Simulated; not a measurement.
# GdMg: the change of pressure with volume scale

Results calculated with an electronic-structure code, not measured. Periodic Kohn-Sham DFT of a crystal at fixed atoms, scaled to volume_scale times the given cell; pressure positive in compression, energy less spherical unpolarised free atoms, largest_vzz the field gradient of largest size among the nuclei.

The cell before it is scaled or strained (space group Pm-3m, No. 221):
```
GdMg
1.0
      3.8240     0.0000     0.0000
      0.0000     3.8240     0.0000
      0.0000     0.0000     3.8240
Gd Mg
1 1
Direct
  0.00000 0.00000 0.00000
  0.50000 0.50000 0.50000
```

Settings of every row: method frozen-core PAW; functional PBE; relativity scalar; k mesh 11x11x11; filling fermi-dirac; smearing width 0.05 eV; wave cutoff 420 eV; paw set soft_2.

Atom:
```csv
element,start moment (bohr magneton)
Gd,7
Mg,0
```

Limits: no spin-orbit coupling on heavy atoms; open f shell, the state may not be the lowest; with one magnetic atom in the cell only parallel moments are possible.

```csv
row,volume scale,V (Å³/atom),pressure (GPa),cell moment (bohr magneton)
1,0.9405,26.296,2.994,7.583
2,0.98,27.4,?,?
3,1,27.959,0.355,7.581
4,1.02,28.518,-0.379,7.577
5,1.06,29.637,-1.656,7.567
```

Question: what pressure should row 2 give?

Worked fit of pressure. Take u = (V_r/V)^(2/3) − 1 with V_r = 28.239 Å³ an atom, which is twice the finite (Eulerian) strain; such expansions in the strain, on which the Birch-Murnaghan equation of state is built, carry the rest volume and the bulk modulus. The shown rows have u = 0.04867, 0.00667, -0.00653, -0.0317. Least squares give pressure = −0.0216 + 55.659 × u + 129.44 × u² GPa; a straight line predicts inner rows, each left out in turn, worse (root mean square 0.13 against 0.00098 GPa). The rows lie off it by 0.000, 0.000, 0.001, 0.000. The withheld row has u = 0.02031, so the fit gives −0.0216 + 55.659 × (0.02031) + 129.44 × (0.02031)² = 1.162 GPa.

The calculation gave 1.161 GPa. The fit lies 0.001 GPa (0.022 % of the column's range) above it, one unit of the last digit.

The other values of row 2: cell moment 7.583 bohr magneton.

Cost: 5 timed runs behind this (inputs of 2 atoms) needed 17 to 26 s of wall time each (median 17 s), on one thread (processor not recorded). Launch command: `dft run input.yaml --threads 1 --pin off --max-ram 3072MiB --backend cpu --events-out ev --progress --plain --runs-dir out`. The program was a development build.
